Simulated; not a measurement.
Runs of the unnamed code on Fe. Symmetry: Fmmm, No. 69, orthorhombic system. The conventional cell has a = 2.997 Å, b = 3.883 Å, c = 3.930 Å, α = 90.00°, β = 90.00°, γ = 90.00°. Fe (site symmetry mmm) has 12 Fe at 2.45 to 2.76 Å as nearest neighbours.

| task | level | spin | cell | cutoff (eV) | smearing | gap on the mesh (eV) | pressure (GPa) | moment (μB) |
| --- | --- | --- | --- | --- | --- | --- | --- | --- |
| band structure | LDA | collinear, ferromagnetic start | as given | 316 | fermi-dirac 0.05 eV | - | -18.8 | 2.14 |
| single point | PBEsol | collinear, ferromagnetic start | the cell as VASP's run set it | 316 | gaussian 0.1 eV | none | (a) | 2.17 |
| single point | PBEsol | collinear, ferromagnetic start | as given | 316 | fermi-dirac 0.05 eV | none | -10.5 | 2.17 |
| single point | PBEsol | off | as given | 316 | fermi-dirac 0.05 eV | none | -29.0 | - |

Alike in all rows: potentials or basis all-electron LAPW, scalar-relativistic; k mesh 13 × 13 × 13; basis error allowed 0.001 eV/atom.

**Question.** Estimate the missing entries.

**Answer.** (a) -10.6.

Caveats: the pressure on the cell as given is tens of GPa (some runs).

A k mesh can miss the band edges.

A gap of «none» marks a metal or a gap under the smearing width.

Not every run made on this cell is shown here.

Wall time of the runs: PBEsol single point (3 runs), 8.8 to 34 s each; LDA band structure, 36 s. They ran on 2 threads of various AMD EPYC and Intel Xeon processors. Launch command: `dft run input.yaml --threads 2 --pin off --max-ram 6144MiB --backend cpu --events-out ev --progress --plain --runs-dir out`. This isn't a like-for-like benchmark. The hosts were shared, so the times are rough. The unnamed code was a development build.
